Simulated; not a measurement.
## Optical constants of NbIr₃

All numbers below come from DFT PBE, scalar-relativistic, plane waves, PAW. Plane waves to 420 eV; Γ-centred k mesh 12×12×12; Fermi-Dirac smearing of 0.15 eV. No spin polarisation.

Equilibrium structure at this level:
```xyz
4
Lattice="3.9224 0.0000 0.0000 0.0000 3.9224 0.0000 0.0000 0.0000 3.9224" Properties=species:S:1:pos:R:3 pbc="T T T"
Nb    0.0000    0.0000    0.0000
Ir    0.0000    1.9612    1.9612
Ir    1.9612    0.0000    1.9612
Ir    1.9612    1.9612    0.0000
```

In a metal these results depend on the k mesh and the smearing. Spin–orbit coupling is left out, which matters for heavy elements.

Independent-particle response (no local fields, no excitons) on a 18×18×18 mesh, broadened by 0.1 eV; the Drude term is undamped and its weight carries the smearing above, which sets much of it in a semimetal. The run couldn't bound its error over part or most of this range, so small peaks and near ties are unsure. Light polarised along y. ε₁ lacks the small share of bands above those solved.

Question: Tabulate n, κ, the reflectivity and the absorption coefficient against photon energy.

Answer:
```tsv
E (eV)	n	κ	R	α (10⁵ cm⁻¹)
0.1	0.44	54.57	1.00	5.53
0.6	1.94	5.63	0.81	3.42
1.1	5.38	4.17	0.63	4.65
1.6	5.88	3.22	0.59	5.21
2.1	5.60	4.19	0.63	8.92
2.6	4.66	4.87	0.67	12.84
3.1	3.40	5.02	0.69	15.77
3.6	2.73	4.23	0.66	15.42
4.1	2.35	4.00	0.65	16.63
4.6	1.94	3.91	0.68	18.23
5.1	1.37	3.52	0.69	18.18
5.6	1.07	3.12	0.69	17.70
6.1	1.05	2.57	0.61	15.90
6.6	0.98	2.46	0.61	16.45
7.1	1.03	2.16	0.53	15.55
7.6	0.99	1.97	0.49	15.16
8.1	1.13	1.69	0.39	13.85
8.6	1.41	1.72	0.36	14.98
9.1	1.35	1.82	0.39	16.82
9.6	1.09	1.96	0.47	19.09
10.1	1.04	1.79	0.44	18.35
10.6	0.99	1.78	0.44	19.08
11.1	0.87	1.71	0.46	19.22
11.6	0.83	1.56	0.43	18.30
```

Question: Where is the highest local maximum of ε₂ between 0.3 and 12 eV?

Answer: At 2.2 eV, where ε₂ = 47.9.

Cost: 1 run of about 9 core-minutes, on Arm Neoverse N1 (shared hosts).